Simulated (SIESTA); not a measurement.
Runs of SIESTA 5.4.2 on Cd. Symmetry: P6_3/mmc, No. 194, hexagonal system. The conventional cell has a = 2.979 Å, b = 2.979 Å, c = 5.618 Å, α = 90.00°, β = 90.00°, γ = 120.00°. Around Cd (site symmetry -6m2) lie 12 Cd at 2.98 to 3.29 Å. 

| task | level | potentials or basis | spin | cell | force tolerance | optimiser | stress tolerance (GPa) | displacement | grid cutoff | energy shift | gap on the mesh (eV) | pressure (GPa) | relaxed volume (Å³/atom) |
| --- | --- | --- | --- | --- | --- | --- | --- | --- | --- | --- | --- | --- | --- |
| relaxation of the atoms | xPBE | PseudoDojo 0.4 standard (PBE files, fully relativistic), DZP (energy shift 0.02 Ry) | non-collinear, ferromagnetic start, SOC | atoms relaxed from: atoms moved at random, drawn with an rms of 0.15 Å | 0.01 eV/Å | - | - | - | 800 Ry | 0.02 Ry | none | -13.4 | - |
| relaxation of cell and atoms | xPBE | PseudoDojo 0.4 standard (PBE files), DZP (energy shift 0.02 Ry) | off | relaxed | 0.01 eV/Å | Broyden | 0.05 | - | 1200 Ry | 0.02 Ry | none | 0.0 | (a) |
| relaxation of cell and atoms | SOGGA | SPMS 1.0 NC or PseudoDojo by element (PBE files), DZP (energy shift 0.02 Ry) | off | relaxed | 0.01 eV/Å | Broyden | 0.05 | - | 1200 Ry | 0.02 Ry | none | 0.0 | 15.76 |
| relaxation of cell and atoms | RPBE | PseudoDojo 0.4 stringent (PBE files), DZP (energy shift 0.01 Ry) | off | relaxed | 0.01 eV/Å | Broyden | 0.05 | - | 1200 Ry | 0.01 Ry | none | 0.0 | 20.82 |

Alike in all rows: k mesh 8 × 8 × 4; smearing fermi-dirac 0.05 eV.

Problem. Fill in the values left out.

Solution. (a) 17.93.

Caveats: semicore shells carry a single zeta, which can move pressures by several GPa and volumes by a few percent; the potentials were made for another functional, which shifts forces and pressure; the basis of atomic orbitals isn't converged, which shifts pressures, moduli and gaps; the volume moved by over 15 % (some runs); the volume moved by -17 % from the deposited cell, more than functionals usually miss (some runs); the valence orbitals were made in a potential fitted to the semicore shell under them, which widens gaps by tenths of an eV or more (some runs); the volume moved by -27 % from the deposited cell, more than functionals usually miss (some runs).

A k mesh can miss the band edges, and rows without SOC leave out spin-orbit coupling on Cd.

A gap of «none» marks a metal or a gap under the smearing width.

Runs at the PBE level aren't shown here.

Wall time of the runs with 2 atoms in the input: SOGGA cell relaxation, 2 min; xPBE cell relaxation, 3.6 min; RPBE cell relaxation, 4.8 min; xPBE relaxation with spin-orbit coupling, 4.9 min. They ran on one thread of Arm Neoverse V1. The times give a sense of scale, and aren't a controlled comparison. The hosts were shared with other jobs, which can slow a run.
